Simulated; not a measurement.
**Hf2S under pressure**

These are results of DFT PBE, scalar-relativistic, plane waves, PAW, not measurements. Settings: 420 eV cutoff, 12×12×4 k-mesh, Gaussian smearing of 0.10 eV, no spin polarisation.

Reference structure (relaxed):

```xyz
6
Lattice="3.3882 0.0000 0.0000 -1.6941 2.9342 0.0000 0.0000 0.0000 11.8050" Properties=species:S:1:pos:R:3 pbc="T T T"
Hf    1.6941    0.9781   10.6174
Hf    0.0000    1.9562    4.7149
Hf    1.6941    0.9781    7.0902
Hf    0.0000    1.9562    1.1876
S     0.0000    0.0000    8.8538
S     0.0000    0.0000    2.9513
```

Cell and atoms are relaxed at each pressure within the symmetry of the start, at zero temperature, so transitions that lower the symmetry aren't seen. The k-mesh given is that at zero pressure and may differ at others. a, b and c are the lengths of the cell vectors above.

Spin–orbit coupling is left out, which can shift energies with elements as heavy as these.

Pressures computed: -2, 2, 5, 10, 20, 40 GPa.

**Question.** At which pressure does the cell have a = 3.367, b = 3.367 and c = 11.773 Å?

**Answer.** About 2 GPa, where V/V0 = 0.985.

Timing: 7 of the runs behind this (inputs of 6 atoms) needed 2.4 to 4.1 min of wall time each (median 2.8 min), on one thread of Arm Neoverse V1 or Intel Xeon Platinum 8175M (Skylake/Cascade Lake). Among them: PBE cell relaxation, 4.1 min. The hosts were shared with other jobs. The program was a development build.
